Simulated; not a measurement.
# Si in place of Ge: MnGe and MnSi

All numbers below come from DFT PBE, scalar-relativistic, plane waves, PAW. Settings: cutoff 420 eV, Γ-centred meshes spaced at most about 0.3 Å⁻¹, and about 0.25 Å⁻¹ or finer for metals (2π included), Gaussian smearing. Spin is collinear.

Energies over the elements count from the elements' standard structures at the same level, with no fitted energy shifts.

MnGe in the FeSi (B20) type (P2_13 (No. 198); Materials Project) has a = 4.758 Å, 13.46 Å³/atom, shortest distance 2.42 Å (Mn–Ge), formation energy -0.10 eV/atom, no gap on its mesh, parallel moments up to 2.1 μB:

```cif
data_structure
_symmetry_space_group_name_H-M 'P2_13'
_symmetry_Int_Tables_number 198
_cell_length_a 4.7577
_cell_length_b 4.7577
_cell_length_c 4.7577
_cell_angle_alpha 90.000
_cell_angle_beta 90.000
_cell_angle_gamma 90.000
_cell_volume 107.69
loop_
_atom_site_label
_atom_site_type_symbol
_atom_site_symmetry_multiplicity
_atom_site_Wyckoff_symbol
_atom_site_fract_x
_atom_site_fract_y
_atom_site_fract_z
_atom_site_occupancy
Mn1 Mn 4 a 0.63652 0.13652 0.36348 1
Ge1 Ge 4 a 0.34296 0.84296 0.65704 1
```

Question: Predict cell, gap and energy of MnSi in the same type.

Answer: MnSi (COD) has a = 4.518 Å, 11.52 Å³/atom, shortest distance 2.28 Å (Mn–Si), formation energy -0.45 eV/atom, no gap on its mesh, parallel moments up to 1.0 μB. The volume per atom changes by -14.4 % and the formation energy by -0.35 eV/atom (from unrounded values). The covalent radius goes from 1.20 Å (Ge) to 1.11 Å (Si), a change of -0.09 Å, and the nearest contact of that site goes from 2.42 Å (Ge–Mn) to 2.28 Å (Si–Mn); the electronegativity goes from 2.01 to 1.90.

```
Mn Si
1.0
     4.51757    0.00000    0.00000
     0.00000    4.51757    0.00000
     0.00000    0.00000    4.51757
Mn Si
4 4
Direct
  0.13644 0.13644 0.13644
  0.36356 0.86356 0.63644
  0.63644 0.36356 0.86356
  0.86356 0.63644 0.36356
  0.84529 0.84529 0.84529
  0.65471 0.15471 0.34529
  0.34529 0.65471 0.15471
  0.15471 0.34529 0.65471
```

The magnetic state reached may not be the lowest. A negative formation energy doesn't yet make a cell stable against other compositions. Some structure types and database cells were kept out of the candidates from the start, so a known form may be missing.
